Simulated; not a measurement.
Could Ge₂Pt exist in this structure?

Plane-wave DFT with scalar-relativistic PAW potentials. The crystal relaxes under PBE to Pnnm with a = 5.825 Å, b = 6.273 Å, c = 2.998 Å, 18.26 Å³/atom. No spin polarisation.

```yaml
crystal:
  lattice:
    - [5.82482, 0.00000, 0.00000]
    - [0.00000, 6.27297, 0.00000]
    - [0.00000, 0.00000, 2.99810]
  atoms:
    - { symbol: Ge, position: [0.16929, 0.62766, 0.00000] }
    - { symbol: Ge, position: [0.83071, 0.37234, 0.00000] }
    - { symbol: Ge, position: [0.33071, 0.12766, 0.50000] }
    - { symbol: Ge, position: [0.66929, 0.87234, 0.50000] }
    - { symbol: Pt, position: [0.00000, 0.00000, 0.00000] }
    - { symbol: Pt, position: [0.50000, 0.50000, 0.50000] }
```

**Question.** Test it against the elements, against displacements at the zone centre and against strain.

**Answer.**
- Energy over the elements: -0.341 eV/atom (PBE, standard states in the same functional, gases uncorrected)
- Optical modes at Γ: all 15 real, 73 to 234 cm⁻¹ (PBE, no gap at this level, so no LO-TO term)
- Least eigenvalue of the elastic tensor: 29 GPa (PBE, smearing 0.15 eV on a cell relaxed with it; where the run has no gap this value hangs on mesh and smearing)

It passes all three tests. So it is a local minimum against everything tried and bound against the elements. Modes at other wave vectors, other structures and decomposition into other compounds weren't tested here.

Spin-orbit coupling is left out, which matters for the bands of heavy elements.

Time and hardware: 5 timed runs behind this took 1.4 s to 43 min of wall time each (median 78 s), on 1 to 2 threads of AMD EPYC 9R45 (Zen 5) or Intel Xeon at 2.5 GHz (Skylake/Cascade Lake), where recorded. Among them: PBE cell relaxation (6 atoms), 78 s on one thread; PBE phonon run, 11 min on 2 threads; PBE elastic-constant run (6 atoms), 43 min on 2 threads. This isn't a like-for-like benchmark. Some hosts were shared with other jobs. The program was a development build.
